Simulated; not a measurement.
The system is VRu.

```
CELL_PARAMETERS angstrom
2.99000 0.00000 0.00000
0.00000 2.99000 0.00000
0.00000 0.00000 2.99000
ATOMIC_POSITIONS crystal
Ru 0.00000 0.00000 0.00000
V 0.50000 0.50000 0.50000
```

* Program: an electronic-structure code
* Task: single point
* Functional: PBE
* Potentials or basis: built-in PAW
* Cutoff: 420 eV (not typed: the program's choice for these potentials)
* k mesh: 9 × 9 × 9
* Occupations: fermi-dirac, width 0.05 eV
* Spin: collinear spin, ferromagnetic start
* Starting moments: [1.0, 2.0] μB

On this cell: pressure 4.5 GPa; largest force zero by symmetry; net moment 0.50 μB per cell; site moments Ru -0.03; V +0.47 μB; band gap on the k mesh none (metal or under the smearing width).

The same run follows on a disturbed copy (atoms moved at random, drawn with an rms of 0.05 Å):

```
Ru V
1.0
     2.99000    0.00000    0.00000
     0.00000    2.99000    0.00000
     0.00000    0.00000    2.99000
Ru V
1 1
Direct
  0.01107 0.01166 0.00479
  0.48854 0.50519 0.50299
```

**Question.** What does the disturbed cell give?

**Answer.** The energy (extrapolated to zero smearing) moves by +1.9 meV/atom; pressure 4.6 GPa; largest force 0.114 eV/Å; net moment 0.40 μB per cell; site moments Ru -0.02; V +0.37 μB; band gap on the k mesh none (metal or under the smearing width).

Forces in eV/Å, atoms in the order of the input:
```
Ru  -0.111 -0.028 -0.008
V    0.111  0.028  0.008
```

Stress tensor (GPa, compression positive):
```
4.58 0.08 0.02
0.08 4.62 0.00
0.02 0.00 4.62
```

Of two timed runs behind this (PBE single point; inputs of 2 atoms), the shorter needed 10 s of wall time and the longer 1.8 min, on 2 threads of Intel Xeon at 2.7 GHz. Launch command: `dft run input.yaml --threads 2 --pin off --max-ram 5120MiB --backend cpu --events-out ev --progress --plain --runs-dir out`. The hosts were shared with other jobs. The program was a development build.
